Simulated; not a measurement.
A plane-wave DFT run (scalar-relativistic PAW potentials unless the input names others): input and command.

```yaml
crystal:
  lattice:
    - [4.9114845853, 0.0, 0.0]
    - [-2.4557422926, 4.2534704211, 0.0]
    - [0.0, 0.0, 8.8815317644]
  atoms:
    - { symbol: Al, position: [0.0, 0.0, 0.75] }
    - { symbol: Al, position: [0.0, 0.0, 0.25] }
    - { symbol: Al, position: [0.3333333333, 0.6666666667, 0.75] }
    - { symbol: Al, position: [0.6666666667, 0.3333333333, 0.25] }
    - { symbol: Al, position: [0.3380827816, 0.3380827816, 0.0] }
    - { symbol: Al, position: [0.0, 0.3380827816, 0.5] }
    - { symbol: Al, position: [0.3380827816, 0.0, 0.5] }
    - { symbol: Al, position: [0.6619172184, 0.0, 0.0] }
    - { symbol: Al, position: [0.0, 0.6619172184, 0.0] }
    - { symbol: Al, position: [0.6619172184, 0.6619172184, 0.5] }
    - { symbol: W, position: [0.3333333333, 0.6666666667, 0.25] }
    - { symbol: W, position: [0.6666666667, 0.3333333333, 0.75] }
basis:
  ecutwfc: 420
kpoints:
  mp_grid: { grid: [0, 9, 4] }
hamiltonian:
  xc: pbe
scf:
  occupations: { method: gaussian, width: 0.1 }
  max_iter: 100
output:
  forces: true
  eigenvalues: true
  stress: true
```

```bash
dft run input.yaml --threads 2 --pin off --max-ram 5120MiB --backend cpu --events-out ev --progress --plain --runs-dir out
```

**Question.** Will this input run?

**Answer.** The program refuses it, because of a mesh with a zero (kpoints.mp_grid.grid: [9, 9, 4] → [0, 9, 4]). With the sound run's settings it is accepted.

Abridged log:
```
Error: invalid value for `kpoints.mp_grid.grid`: each dimension must be in 1..=255
```